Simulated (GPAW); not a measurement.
ZrS: single point with PBE

Crystal: ZrS.

```xyz
2
Lattice="0.0000 2.6250 2.6250 2.6250 0.0000 2.6250 2.6250 2.6250 0.0000" Properties=species:S:1:pos:R:3 pbc="T T T"
Zr    0.0000    0.0000    0.0000
S     2.6250    2.6250    2.6250
```

| Quantity | Value |
| --- | --- |
| Program | GPAW 26.7.0 |
| Task | single point |
| Functional | PBE |
| Potentials or basis | GPAW PAW data sets (gpaw-data 1.2.1) |
| Cutoff | 600 eV |
| Basis | pw |
| k mesh | 9 × 9 × 9 |
| Occupations | gaussian, width 0.027 eV |
| Spin | no spin polarisation |
| Maxiter | 150 |

| Item | Value |
| --- | --- |
| Pressure | -2.3 GPa |
| Band gap on the k mesh | none (metal or under the smearing width) |

Levels at points of the mesh, in eV from the Fermi level:
| k point | band 6 | band 7 | band 8 | band 9 | band 10 | band 11 | band 12 | band 13 |
| --- | --- | --- | --- | --- | --- | --- | --- | --- |
| (0.00, 0.00, 0.00) | -3.52 | -3.52 | -3.52 | -1.31 | -1.31 | -1.31 | -0.64 | -0.64 |

Run time: 14 s on 1 thread of Arm Neoverse V2, on a shared host, peak memory 0.15 GiB.
